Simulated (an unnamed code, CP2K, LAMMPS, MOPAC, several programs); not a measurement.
Energy against volume for SiO2 (started from an entry of an open crystallographic database), at fixed shape and fractional coordinates, computed by several methods (PBE and r2SCAN, where shown, with plane waves in the unnamed code); the cell shown is that of r2SCAN. With free coordinates or axes held, a curve is too stiff, and on another method's shape its minimum isn't the method's own volume. It is trigonal, P3_121 (No. 152); conventional cell a = 4.920 Å, c = 5.415 Å, 12.61 Å³ an atom. Around Si lie 4 O at 1.61–1.62 Å; around O lie 2 Si at 1.61–1.62 Å. The values are computed, spin-unpolarised, and not measurements. Energies count from each curve's lowest point; fits are third-order Birch-Murnaghan.

```cif
data_structure
_symmetry_space_group_name_H-M 'P3_121'
_symmetry_Int_Tables_number 152
_cell_length_a 4.9197
_cell_length_b 4.9197
_cell_length_c 5.4154
_cell_angle_alpha 90.000
_cell_angle_beta 90.000
_cell_angle_gamma 120.000
_cell_volume 113.51
loop_
_atom_site_label
_atom_site_type_symbol
_atom_site_symmetry_multiplicity
_atom_site_Wyckoff_symbol
_atom_site_fract_x
_atom_site_fract_y
_atom_site_fract_z
_atom_site_occupancy
Si1 Si 3 a 0.53110 0.00000 0.33333 1
O1 O 6 c 0.14398 0.41313 0.88221 1
```

Task: SiO.tersoff (LAMMPS), on the shape of its own relaxed cell, gives
```csv
V (Å³/atom),E (meV/atom)
12.913,27.01
13.325,6.42
13.737,0.00
14.150,5.81
14.562,22.17
```
What equilibrium volume and bulk modulus follow?

Result: V₀ = 13.74 Å³ an atom and B₀ = 158 GPa.

r2SCAN, on the shape of its own relaxed cell:

| V (Å³/atom) | E (meV/atom) |
| --- | --- |
| 11.856 | 31.70 |
| 12.234 | 7.56 |
| 12.612 | 0.00 |
| 12.991 | 6.72 |
| 13.369 | 25.71 |

V₀ = 12.61 Å³ an atom and B₀ = 201 GPa.

PBE/SZV (CP2K), on the shape of the cell shown:
```csv
V (Å³/atom),E (meV/atom)
11.099,627.06
11.856,357.74
12.612,176.02
13.369,62.60
14.126,0.00
```
The lowest point is an end point, so the minimum isn't bracketed.

light PBE (260 eV, its own mesh), on the shape of the cell shown:
```
V (Å³/atom)  E (meV/atom)
     11.603        129.71
     12.108         57.51
     12.612          9.89
     13.117         13.77
     13.621          0.00
     14.126         64.16
```
The points scatter about a smooth fit, as a low cutoff and a light mesh can make them, so no fit is quoted.

Task: PM7 (MOPAC), on the shape of the cell shown, as a cluster of 72 atoms at the zone centre, gives

| V (Å³/atom) | E (meV/atom) |
| --- | --- |
| 11.099 | 58.81 |
| 11.856 | 0.00 |
| 12.612 | 19.47 |
| 13.369 | 93.33 |
| 14.126 | 205.78 |

What equilibrium volume and bulk modulus follow?

Result: V₀ = 12.01 Å³ an atom and B₀ = 241 GPa.

Wall time of the runs, where recorded: PBE single point in the unnamed code (6 runs, 9 atoms), 0.76 to 1.4 s each on 2 threads; r2SCAN single point in the unnamed code (5 runs, 9 atoms), 9.4 to 12 s each on 2 threads. They ran on Arm Neoverse V2. The times give a sense of scale, and aren't a controlled comparison. The hosts were shared, and the unnamed code was a development build.
